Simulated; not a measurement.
**NaCoO2 (R-3m): fixed-spin-moment curve**

Wanted for NaCoO2 (R-3m): a fixed-spin-moment curve.

All numbers are computed with an electronic-structure code through its Python package. Level of theory: DFT PBEsol, plane waves, PAW.

### 1 The system

It takes space group R-3m (No. 166, trigonal). The conventional cell has a = 2.881 Å, b = 2.881 Å, c = 15.440 Å, α = 90.00°, β = 90.00°, γ = 120.00°. Around Na (site symmetry -3m) lie 6 O at 2.30 Å. Co (site symmetry -3m) has 6 O at 1.93 Å in its first shell of neighbours. O (site symmetry 3m) is surrounded by 3 Co at 1.93 Å and 3 Na at 2.30 Å.

The script holds or builds the structure itself.

### 2 The code

nacoo2_fsm.py

```python
# -*- coding: utf-8 -*-
import dft as az
import numpy as np

vectors = np.array([
    [1.440685, 0.83178, 5.146655],
    [-1.440685, 0.83178, 5.146655],
    [0.0, -1.663559, 5.146655],
])
nacoo2 = (
    az.Lattice.of(vectors)
    .atom("Na", (0.0, 0.0, 0.0))
    .atom("Co", (0.5, 0.5, 0.5))
    .atom("O", (0.230593, 0.230593, 0.230593))
    .atom("O", (0.769407, 0.769407, 0.769407))
)

job = (
    nacoo2.calculation()
    .pseudopotentials("paw")
    .kpoints(spacing=0.27)
    .functional("pbesol")
    .occupations("Fermi-Dirac", width=0.15)
)
rows = []
for total in [0.0, 0.6, 1.2, 1.8, 2.4, 3.0]:
    rep = job.spin("collinear", total=total, lock="hard").run().report
    up, down = rep["spin_fermi_energies_ev"]
    rows.append((total, rep["free_energy_ev"], up - down, rep["absolute_magnetization_mub"]))
reference = rows[0][1]
rows = [(m, 1000 * (e - reference), split, size) for m, e, split, size in rows]
print("     total muB    F - F(0) meV  EF up - down eV    absolute muB")
for row in rows:
    print(f"{str(row[0]):>14s}  {row[1]:14.2f}  {row[2]:15.4f}  {row[3]:14.3f}")
best = min(rows, key=lambda row: row[1])
print(f"lowest at {best[0]} muB per cell, {best[1]:.1f} meV against the first point")
```

### 3 The input behind the calls

The engine receives this input (first run):

```yaml
crystal:
  lattice:
    - [1.440685, 0.83178, 5.146655]
    - [-1.440685, 0.83178, 5.146655]
    - [0.0, -1.663559, 5.146655]
  atoms:
    - { symbol: Na, position: [0.0, 0.0, 0.0] }
    - { symbol: Co, position: [0.5, 0.5, 0.5] }
    - { symbol: O, position: [0.230593, 0.230593, 0.230593] }
    - { symbol: O, position: [0.769407, 0.769407, 0.769407] }
kpoints:
  mp_grid:
    kspacing: 0.27
hamiltonian:
  xc: pbesol
  pseudopotentials:
    kind: paw
magnetization:
  spin_polarized: true
  initial_magnetization: 0.0
  spin_locking:
    lock_magnetization: hard
scf:
  occupations:
    method: fermi_dirac
    width: 0.15
```

### 4 Running it

On the command line:

```console
> python nacoo2_fsm.py
```

Output:

```text
DeckWarning: basis.ecutwfc = 420 eV, auto-derived from the records' recommended cutoffs: set by Na (normal level)
RunWarning: this spin-polarised run has no starting moment large enough to seed its density, and nothing else in its deck makes the two spin channels differ, so an SCF from that start keeps the magnetisation at zero until it first converges, unless a state [...]
     total muB    F - F(0) meV  EF up - down eV    absolute muB
           0.0            0.00           0.0000           0.000
           0.6          179.90           0.7441           0.604
           1.2          399.61           0.7039           1.206
           1.8          599.54           0.6320           1.807
           2.4          783.22           0.6035           2.408
           3.0          969.50           0.6530           3.009
lowest at 0.0 muB per cell, 0.0 meV against the first point
```

(Warnings from the package without file and line, shortened.)

Run time: 47 s. Hardware: 1 thread of Intel Xeon 6975P-C (Granite Rapids), shared host; peak memory 0.57 GiB.

### 5 What changed from run to run

The engine's inputs for some of the other runs:

Run 3, against run 1:

```diff
@@ -20 +20 @@
-  initial_magnetization: 0.0
+  initial_magnetization: 1.2
```

Run 4, against run 1:

```diff
@@ -20 +20 @@
-  initial_magnetization: 0.0
+  initial_magnetization: 1.8
```

Run 5, against run 1:

```diff
@@ -20 +20 @@
-  initial_magnetization: 0.0
+  initial_magnetization: 2.4
```

### 6 What each run gave

The 6 runs, in the order started:

| run | total moment held (μB) | energy from run 1 (meV/atom) | moment (μB/cell) | SCF cycles | CPU time (s) |
| --- | --- | --- | --- | --- | --- |
| 1 | 0.0 | 0.00 | 0.00 | 14 | 10 |
| 2 | 0.6 | 44.98 | 0.60 | 13 | 6.9 |
| 3 | 1.2 | 99.90 | 1.20 | 13 | 7 |
| 4 | 1.8 | 149.89 | 1.80 | 13 | 7.1 |
| 5 | 2.4 | 195.81 | 2.40 | 13 | 7.3 |
| 6 | 3.0 | 242.38 | 3.00 | 13 | 7.3 |

Energies are free energies F = E - TS of the smeared occupations. 

### 7 Outcome

| quantity | value |
| --- | --- |
| runs compared | 6 |
| range of energy | 242.38 meV/atom |
| lowest point, total moment held (μB) | 0.0 |

**Reading.** The lowest point lies at 0 μB a cell, the first of the scan; at 3 μB the energy is 970 meV above the lowest. Reading the output:
- A Fermi-Dirac width this large means warm electrons, whose thermal share enters the free energy.
- With one magnetic atom the cell can hold only ferromagnetic order.
- Without a Hubbard U or exact exchange, semilocal functionals often make such 3d compounds metallic or too weakly gapped.
- The structure comes from a database of computed cells and needn't be a stable or known phase.
- Only points where the Fermi levels of the two spins meet (minima, maxima and zero moment) are free solutions; a shallow minimum can lie between the points.
